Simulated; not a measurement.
The following input was run with an electronic-structure code.

```yaml
crystal:
  lattice:
    - [7.1949025124, 0.0, 0.0]
    - [-3.5974512562, 6.2309683535, 0.0]
    - [0.0, 0.0, 25.3432666268]
  atoms:
    - { symbol: F, position: [0.0003088637, 0.5006177274, 0.6667567523], spin: 1.0 }
basis:
  ecutwfc: 420
kpoints:
  mp_grid: { grid: [3, 3, 1] }
hamiltonian:
  xc: pbe
  dispersion: d3bj
scf:
  occupations: { method: gaussian, width: 0.05 }
output:
  forces: true
  eigenvalues: true
  populations: true
  write_density: true
  volumetric_format: npy
magnetization:
  spin_polarized: true
efield:
  axis: 3
  dipole_correction: true
  ramp_width: 0.04
```

Run as
```bash
dft run input.yaml --threads 8 --pin off --max-ram 20480MiB --backend cpu --events-out ev --progress --plain --runs-dir out
```

Level of theory: DFT PBE+D3(BJ), scalar-relativistic, plane waves, PAW.

Part of what the program printed, abridged:

```
Pseudopotentials: kind: paw
Pseudopotential: F, paw, valence charge 7, recommended cutoff 420 eV (normal)
Functional definition: PBE
Crystal: 1 atom, lattice volume = 1136.169 Å³
Basis set: ecut = 420 eV, 22105 PW (Γ), exchange–correlation on 100×100×360 points (8 copies of the dense FFT grid, shifted against one another)
Bands: 8, of which v1, the nominal top of the filled ones, is band 4 counted from 1 (3 counted from 0)
Symmetry: 12 space group operations
k-points: 3 of 9
Initial density: superposition of atomic densities (neutral atoms: chi_scale 0, normalization atom)
Starting moments: Σ|m| = 1 μB on 1 of 1 site
Initial wavefunctions: pseudopotential atomic-orbital guess
Functional: x = pbe(κ = 0.804, μ = 0.21951497), c = pbe(β = 0.06672455)
SCF iter   1: F=—  HF=-804.198062 eV  |F-HF|=—  |Δ(HF+E_count)|=         —  Δρ=8.36e-4 (↑8.36e-4 ↓6.54e-4) dr2=2.79e-4  dr2_m=5.76e-3  M=1.000 μB ∫|m|=1.001 μB  β_m=1.00  ethr=4.00e-6  p=0.000 e·Å  D=3.83e-9 V/Å  ΔV_dip= 0.00 eV  dr2_dipole=1.34e-18  V_vac-E_F(+/−)=10.28/10.28 eV  ⟨swp⟩=3.7  Hψ=513  notcnv=0
efield: sawtooth ramp at fractional position 0.1468 (placed from the atoms, in the widest stretch of the axis that holds none; the zero of the levels goes with the place), width 0.0400; the density the first Hamiltonian is built on has a dipole p = 0.000 e·Å; the dipole correction subtracts the counter field D = 3.83e-9 V/Å, which shifts the + side's vacuum level by  0.00 eV against the − side's; the planar-averaged density in the ramp window peaks in size at 1.3e-7 e/Å³
spin=Collinear: Resta preconditioning applied to the charge; magnetization (m = ρ↑ − ρ↓) channel mixes plain (no charge-response kernel on spin).
SCF iter   2: F=—  HF=-804.194178 eV  |F-HF|=—  |Δ(HF+E_count)|=   3.88e-3  Δρ=1.57e-4 (↑1.57e-4 ↓9.87e-5) dr2=3.90e-5  dr2_m=1.63e-4  M=1.000 μB ∫|m|=1.001 μB  β_m=1.00  ethr=3.99e-6  p=0.000 e·Å  D=3.63e-9 V/Å  ΔV_dip= 0.00 eV  dr2_dipole=1.33e-18  V_vac-E_F(+/−)=10.25/10.25 eV  ⟨swp⟩=2.0  Hψ=72  notcnv=0  κ⁻¹=1.0e0(r=1)
SCF iter   3: F=—  HF=-804.198581 eV  |F-HF|=—  |Δ(HF+E_count)|=   4.40e-3  Δρ=3.51e-5 (↑3.10e-5 ↓3.51e-5) dr2=1.07e-6  dr2_m=9.61e-6  M=1.000 μB ∫|m|=1.001 μB  β_m=1.00  ethr=5.57e-7  p=0.000 e·Å  D=3.33e-9 V/Å  ΔV_dip= 0.00 eV  dr2_dipole=1.88e-16  V_vac-E_F(+/−)=10.23/10.23 eV  ⟨swp⟩=2.0  Hψ=72  notcnv=0  κ⁻¹=1.6e-3(r=2)
SCF iter   4: F=—  HF=-804.201617 eV  |F-HF|=—  |Δ(HF+E_count)|=   3.04e-3  Δρ=3.57e-5 (↑1.57e-5 ↓3.57e-5) dr2=2.70e-6  dr2_m=4.74e-6  M=1.000 μB ∫|m|=1.001 μB  β_m=1.00  ethr=1.43e-9  p= 0.000 e·Å  D=-1.35e-9 V/Å  ΔV_dip=0.00 eV  dr2_dipole=9.63e-17  V_vac-E_F(+/−)=10.23/10.23 eV  ⟨swp⟩=10.7  Hψ=333  notcnv=0  κ⁻¹=3.5e-4(r=3)
SCF iter   5: F=—  HF=-804.203275 eV  |F-HF|=—  |Δ(HF+E_count)|=   1.66e-3  Δρ=4.73e-4 (↑2.67e-5 ↓4.73e-4) dr2=5.54e-4  dr2_m=5.29e-4  M=1.000 μB ∫|m|=1.002 μB  β_m=1.00  ethr=1.53e-8  p= 0.000 e·Å  D=-6.71e-9 V/Å  ΔV_dip=0.00 eV  dr2_dipole=1.74e-16  V_vac-E_F(+/−)=10.22/10.22 eV  ⟨swp⟩=2.5  Hψ=81  notcnv=0  κ⁻¹=1.0e-6(r=4)
SCF iter   6: F=—  HF=-804.206619 eV  |F-HF|=—  |Δ(HF+E_count)|=   3.34e-3  Δρ=4.72e-3 (↑2.58e-4 ↓4.72e-3) dr2=5.57e-2  dr2_m=5.18e-2  M=1.000 μB ∫|m|=1.010 μB  β_m=1.00  ethr=1.53e-8  p= 0.000 e·Å  D=-8.67e-9 V/Å  ΔV_dip=0.00 eV  dr2_dipole=1.30e-15  V_vac-E_F(+/−)=10.22/10.22 eV  ⟨swp⟩=3.0  Hψ=96  notcnv=0  κ⁻¹=1.5e-9(r=5)
SCF iter   7: F=—  HF=-804.255820 eV  |F-HF|=—  |Δ(HF+E_count)|=   4.92e-2  Δρ=6.62e-3 (↑2.46e-3 ↓6.62e-3) dr2=1.85e-1  dr2_m=4.52e-2  M=1.000 μB ∫|m|=1.026 μB  β_m=1.00  ethr=1.53e-8  p=0.000 e·Å  D=7.97e-9 V/Å  ΔV_dip= 0.00 eV  dr2_dipole=1.72e-14  V_vac-E_F(+/−)=10.14/10.14 eV  ⟨swp⟩=4.0  Hψ=165  notcnv=0  κ⁻¹=7.9e-10(r=6)
SCF iter   8: F=—  HF=-804.272774 eV  |F-HF|=—  |Δ(HF+E_count)|=   1.70e-2  Δρ=4.57e-3 (↑4.51e-3 ↓4.57e-3) dr2=1.86e-1  dr2_m=2.56e-4  M=1.000 μB ∫|m|=1.026 μB  β_m=1.00  ethr=1.53e-8  p=0.000 e·Å  D=7.38e-9 V/Å  ΔV_dip= 0.00 eV  dr2_dipole=8.62e-13  V_vac-E_F(+/−)=10.04/10.04 eV  ⟨swp⟩=4.0  Hψ=194  notcnv=0  κ⁻¹=6.9e-10(r=7)
SCF iter   9: F=—  HF=-804.294829 eV  |F-HF|=—  |Δ(HF+E_count)|=   2.21e-2  Δρ=4.64e-3 (↑4.64e-3 ↓4.45e-3) dr2=1.86e-1  dr2_m=2.98e-4  M=1.000 μB ∫|m|=1.025 μB  β_m=1.00  ethr=1.53e-8  p=0.000 e·Å  D=1.65e-8 V/Å  ΔV_dip= 0.00 eV  dr2_dipole=3.38e-12  V_vac-E_F(+/−)=10.02/10.02 eV  ⟨swp⟩=3.0  Hψ=97  notcnv=0  κ⁻¹=5.4e-10(r=8)
SCF iter  10: F=—  HF=-804.307188 eV  |F-HF|=—  |Δ(HF+E_count)|=   1.24e-2  Δρ=4.65e-3 (↑4.65e-3 ↓4.43e-3) dr2=1.85e-1  dr2_m=3.30e-4  M=1.000 μB ∫|m|=1.025 μB  β_m=1.00  ethr=1.53e-8  p=0.000 e·Å  D=4.26e-8 V/Å  ΔV_dip= 0.00 eV  dr2_dipole=3.09e-12  V_vac-E_F(+/−)=10.01/10.01 eV  ⟨swp⟩=3.0  Hψ=90  notcnv=0  κ⁻¹=7.5e-10(r=8)
SCF iter  11: F=—  HF=-804.313386 eV  |F-HF|=—  |Δ(HF+E_count)|=   6.20e-3  Δρ=4.63e-3 (↑4.63e-3 ↓4.41e-3) dr2=1.84e-1  dr2_m=3.40e-4  M=1.000 μB ∫|m|=1.025 μB  β_m=1.00  ethr=1.53e-8  p= 0.000 e·Å  D=-2.04e-9 V/Å  ΔV_dip=0.00 eV  dr2_dipole=1.73e-12  V_vac-E_F(+/−)=10.00/10.00 eV  ⟨swp⟩=4.0  Hψ=144  notcnv=0  κ⁻¹=1.1e-10(r=8)
SCF iter  12: F=—  HF=-804.317412 eV  |F-HF|=—  |Δ(HF+E_count)|=   4.03e-3  Δρ=4.64e-3 (↑4.64e-3 ↓4.42e-3) dr2=1.85e-1  dr2_m=3.50e-4  M=1.000 μB ∫|m|=1.024 μB  β_m=1.00  ethr=1.53e-8  p=0.000 e·Å  D=4.40e-8 V/Å  ΔV_dip= 0.00 eV  dr2_dipole=1.03e-13  V_vac-E_F(+/−)=9.99/9.99 eV  ⟨swp⟩=3.5  Hψ=98  notcnv=0  κ⁻¹=2.4e-10(r=8)
SCF iter  13: F=—  HF=-804.317421 eV  |F-HF|=—  |Δ(HF+E_count)|=   8.62e-6  Δρ=4.59e-3 (↑4.59e-3 ↓4.36e-3) dr2=1.80e-1  dr2_m=3.45e-4  M=1.000 μB ∫|m|=1.024 μB  β_m=1.00  ethr=1.53e-8  p= 0.000 e·Å  D=-1.50e-7 V/Å  ΔV_dip=0.00 eV  dr2_dipole=1.62e-14  V_vac-E_F(+/−)=9.99/9.99 eV  ⟨swp⟩=3.2  Hψ=113  notcnv=0  κ⁻¹=9.7e-11(r=8)
SCF iter  14: F=—  HF=-804.318340 eV  |F-HF|=—  |Δ(HF+E_count)|=   9.20e-4  Δρ=4.58e-3 (↑4.58e-3 ↓4.36e-3) dr2=1.80e-1  dr2_m=3.47e-4  M=1.000 μB ∫|m|=1.024 μB  β_m=1.00  ethr=1.53e-8  p= 0.000 e·Å  D=-3.39e-7 V/Å  ΔV_dip=0.00 eV  dr2_dipole=3.09e-14  V_vac-E_F(+/−)=9.98/9.98 eV  ⟨swp⟩=2.5  Hψ=98  notcnv=0  κ⁻¹=4.4e-10(r=8)
SCF iter  15: F=—  HF=-804.314028 eV  |F-HF|=—  |Δ(HF+E_count)|=   4.31e-3  Δρ=4.44e-3 (↑4.44e-3 ↓4.22e-3) dr2=1.69e-1  dr2_m=3.22e-4  M=1.000 μB ∫|m|=1.024 μB  β_m=1.00  ethr=1.53e-8  p= 0.000 e·Å  D=-5.12e-6 V/Å  ΔV_dip=0.00 eV  dr2_dipole=7.70e-11  V_vac-E_F(+/−)=9.97/9.97 eV  ⟨swp⟩=3.5  Hψ=124  notcnv=0  κ⁻¹=3.5e-8(r=8)
SCF iter  16: F=—  HF=-804.258033 eV  |F-HF|=—  |Δ(HF+E_count)|=   5.60e-2  Δρ=1.70e-3 (↑1.70e-3 ↓1.59e-3) dr2=5.14e-2  dr2_m=6.86e-5  M=1.000 μB ∫|m|=1.025 μB  β_m=1.20  ethr=1.53e-8  p= 0.000 e·Å  D=-1.25e-5 V/Å  ΔV_dip=0.00 eV  dr2_dipole=6.20e-10  V_vac-E_F(+/−)=9.78/9.78 eV  ⟨swp⟩=5.7  Hψ=201  notcnv=0
Mixer restart at iter 16: flushing history
spin-set hold released at iteration 16 (site moments' squared step at or under half its running peak, from the soft ceiling on): the magnetisation degrees of freedom join the quasi-Newton model from the next iteration; the mixer history was flushed
SCF iter  17: F=—  HF=-804.239898 eV  |F-HF|=—  |Δ(HF+E_count)|=   1.81e-2  Δρ=6.53e-4 (↑5.13e-4 ↓6.53e-4) dr2=5.18e-3  dr2_m=7.78e-5  M=1.000 μB ∫|m|=1.025 μB  β_m=1.20  ethr=1.53e-8  p= 0.000 e·Å  D=-8.33e-6 V/Å  ΔV_dip=0.00 eV  dr2_dipole=2.75e-10  V_vac-E_F(+/−)=10.05/10.05 eV  ⟨swp⟩=4.0  Hψ=186  notcnv=0  κ⁻¹=1.0e0(r=1)
density mixer auto → broyden: no gap read (density of states about μ 2.56 of a free-electron gas's, 38 screened modes)
SCF iter  18: F=—  HF=-804.237963 eV  |F-HF|=—  |Δ(HF+E_count)|=   1.94e-3  Δρ=1.20e-4 (↑1.20e-4 ↓1.20e-4) dr2=2.22e-4  dr2_m=6.48e-7  M=1.000 μB ∫|m|=1.025 μB  β_m=1.20  ethr=1.53e-8  p= 0.000 e·Å  D=-4.36e-6 V/Å  ΔV_dip=0.00 eV  dr2_dipole=7.63e-11  V_vac-E_F(+/−)=10.15/10.15 eV  ⟨swp⟩=3.5  Hψ=105  notcnv=0  κ⁻¹=8.7e-3(r=2)
SCF iter  19: F=—  HF=-804.237986 eV  |F-HF|=—  |Δ(HF+E_count)|=   2.33e-5  Δρ=6.81e-5 (↑6.56e-5 ↓6.81e-5) dr2=7.37e-5  dr2_m=2.71e-7  M=1.000 μB ∫|m|=1.025 μB  β_m=1.20  ethr=1.53e-8  p= 0.000 e·Å  D=-2.39e-6 V/Å  ΔV_dip=0.00 eV  dr2_dipole=2.31e-11  V_vac-E_F(+/−)=10.14/10.14 eV  ⟨swp⟩=2.0  Hψ=72  notcnv=0  κ⁻¹=1.2e-3(r=3)
SCF iter  20: F=—  HF=-804.238001 eV  |F-HF|=—  |Δ(HF+E_count)|=   1.43e-5  Δρ=5.18e-6 (↑5.18e-6 ↓3.15e-6) dr2=1.23e-7  dr2_m=1.04e-7  M=1.000 μB ∫|m|=1.025 μB  β_m=1.20  ethr=1.53e-8  p=0.000 e·Å  D=1.09e-7 V/Å  ΔV_dip= 0.00 eV  dr2_dipole=3.61e-14  V_vac-E_F(+/−)=10.12/10.12 eV  ⟨swp⟩=2.0  Hψ=72  notcnv=0  κ⁻¹=6.7e-5(r=4)
SCF iter  21: F=—  HF=-804.238002 eV  |F-HF|=—  |Δ(HF+E_count)|=   1.50e-6  Δρ=1.77e-6 (↑1.63e-6 ↓1.77e-6) dr2=2.27e-8  dr2_m=1.37e-10  M=1.000 μB ∫|m|=1.025 μB  β_m=1.20  ethr=1.43e-9  p=0.000 e·Å  D=1.37e-7 V/Å  ΔV_dip= 0.00 eV  dr2_dipole=7.20e-14  V_vac-E_F(+/−)=10.12/10.12 eV  ⟨swp⟩=9.7  Hψ=310  notcnv=0  κ⁻¹=2.1e-7(r=5)
SCF iter  22: F=-804.238003 eV  HF=-804.238002 eV  |F-HF|=6.98e-8  |Δ(HF+E_count)|=   4.12e-7  Δρ=4.98e-7 (↑4.98e-7 ↓4.48e-7) dr2=2.02e-9  dr2_m=3.50e-10  M=1.000 μB ∫|m|=1.025 μB  β_m=1.20  ethr=3.24e-10  p=0.000 e·Å  D=2.78e-8 V/Å  ΔV_dip= 0.00 eV  dr2_dipole=7.99e-15  V_vac-E_F(+/−)=10.12/10.12 eV  ⟨swp⟩=6.0  Hψ=250  notcnv=0  κ⁻¹=7.3e-8(r=6)
SCF iter  23: F=-804.238003 eV  HF=-804.238003 eV  |F-HF|=3.89e-10  |Δ(HF+E_count)|=   7.08e-8  Δρ=6.28e-8 (↑6.03e-8 ↓6.28e-8) dr2=2.63e-11  dr2_m=1.23e-12  M=1.000 μB ∫|m|=1.025 μB  ethr=2.88e-11  p= 0.000 e·Å  D=-1.86e-8 V/Å  ΔV_dip=0.00 eV  dr2_dipole=7.73e-17  V_vac-E_F(+/−)=10.12/10.12 eV  ⟨swp⟩=2.8  Hψ=228  notcnv=0
SCF 1 converged in 23 iterations: F = -804.238003 eV  dr2 = 2.63e-11
smearing (spin ↓): bands 2 to 3 share 1.000 electrons (bands counted from 0; each is filled to between 0.4954 and 0.5026 of a full level; at each k-point the levels lie within 4.5e-4 eV, against a smearing width of 0.0500 eV). The entropy term TS of this state is 0.0282 eV
this state was not tested for a lower state beside it, because the mixer in use, unlike msr1, does not test its closes by its own steps (another_mixer; see scf.mixing.algorithm and scf.lower_state_search)
SCF converged after 23 iterations
an eigenvalue changed by more than its tolerance at an iteration that met the thresholds in force, so the SCF went on 1 time: the last check found none over its tolerance
Magnetization: 1.0000 μB (4.0000 up, 3.0000 down)
Absolute magnetization: 1.0250 μB (∫|ρ↑−ρ↓|, with the PAW one-centre terms)
Spin contamination: 0.0020 ħ² per cell (⟨S²⟩ above its minimum at these occupations)
Per-site moments (μB) at R_I (Å): [(1.00003674, 2.96789728)]
Free energy (F): -804.238003 eV
Harris-Foulkes:  -804.238003 eV  (|F-HF|=3.89e-10)
Internal energy: -804.209794 eV  (E = F + TS)
E sigma→0 (E₀):  -804.223898 eV
Entropy (-TS):   -0.028209 eV (-28.209 meV/atom)
Fermi energy:    -10.032562 eV
Dipole field:    D =  0.000000 V/Å  (p =  0.000000 e·Å, saw-weighted, corrected)
Work function:   Φ+ = 10.1170 eV   Φ− = 10.1170 eV
Levels:          The Fermi level and band energies are counted from a zero that moves with the ramp; work functions are not
--- Per-component energies (eV) ---
  E_band       = -115.169974
  E_kinetic    = 198.829413
  E_local      = -1382.107258  (includes V_loc(G=0)·N_el)
  E_nonlocal   = 74.689435
  E_hartree    = 577.779846
  E_xc         = -76.540841
  E_vxc        = -97.859750  (∫ρ·V_xc dr)
  E_paw        = -199.110522  (= ΣΔE_a)
  E_vpaw       = -64.283570  (= ΣTr[D̂ρ^β])
  E_aug_tail   = 0.001980  (compensation charges beyond the density's cutoff)
  E_efield     = 0.000000  (sawtooth field / dipole correction)
  E_vefield    = 0.000000  (∫n·V_field dr)
  E_ewald      = 2.248295
  E_disp       = -0.000141  (pairwise vdW)
  E_smearing   = -0.028209  (= −TS)
--- Forces (eV/Å), atoms counted from 1 ---
  atom   1  F      0.00000000     0.00000000    -0.00000114
--- Band table (eV; the first three rows and the last of 6) ---
  k-point 0 ↑: bands = ["-30.6190", "-12.1901", "-12.1901", "-11.0029", "-0.5420", "0.1457", "0.1948", "0.8074"]
  k-point 1 ↑: bands = ["-30.6190", "-12.1905", "-12.1903", "-11.0029", "-0.1178", "0.5756", "0.6221", "1.1959"]
  k-point 2 ↑: bands = ["-30.6190", "-12.1905", "-12.1905", "-11.0029", "0.4865", "0.9274", "0.9274", "1.3975"]
  k-point 2 ↓: bands = ["-28.8528", "-10.2819", "-10.0328", "-10.0328", "0.5700", "0.9596", "0.9596", "1.3926"]
--- Löwdin populations: 1 site ---
  site symbol q [e]    m [muB]
     0      F      6.9984     0.9997
  spilling = 0.000222 (of n_electrons = 7.000000)
```

Self-consistency was reached.

It took 2.8 s on 8 threads of Intel(R) Xeon(R) Platinum 8559C (Emerald Rapids) (shared host), peak memory 1.3 GiB.